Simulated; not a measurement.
Runs of the program on Ni3Ge. It takes space group Pm-3m (No. 221, cubic). Conventional cell: a = 3.530 Å, b = 3.530 Å, c = 3.530 Å, α = 90.00°, β = 90.00°, γ = 90.00°. Around Ge (site symmetry m-3m) lie 12 Ni at 2.50 Å. Around Ni (site symmetry 4/mmm) lie 4 Ge at 2.50 Å and 8 Ni at 2.50 Å. The cell comes from a database or a generator and needn't be the stable form of this composition.

```tsv
spin	fixed moment (μB)	pressure (GPa)	moment (μB)
collinear, ferromagnetic start	3.8	12.3	3.80
collinear, ferromagnetic start	0.8	(a)	0.80
collinear, ferromagnetic start	2.2	3.7	2.20
collinear, ferromagnetic start	3.0	7.6	3.00
collinear, ferromagnetic start	1.5	1.4	1.50
collinear, ferromagnetic start	4.5	18.0	4.50
collinear, program default start	0.0	(b)	0.00
collinear, ferromagnetic start	6.0	32.2	6.00
```

Alike in all rows: task single point; level PBEsol; potentials or basis built-in PAW; cell as given; k mesh 6 × 6 × 6; cutoff (eV) 420; smearing fermi-dirac 0.05 eV.

Q: Fill in the values left out.

A: (a) -0.2; (b) -0.9.

Caveats: the total moment is fixed, so each spin has its own Fermi level; the PAW data sets come from PBE, with cores solved anew for the run's functional, which leaves a small shift of forces and pressure; the thresholds are loose for stress; the pressure on the cell as given is tens of GPa (some runs).

Run times: 8 timed runs behind this (PBEsol single point; inputs of 4 atoms) took 1.3 to 3.8 s of wall time each (median 2.5 s), on 2 threads of Arm Neoverse V2. Launch command: `dft run input.yaml --threads 2 --pin off --max-ram 5632MiB --backend cpu --events-out ev --progress --plain --runs-dir out`. The hosts were shared, so the times are rough. The program was a development build.
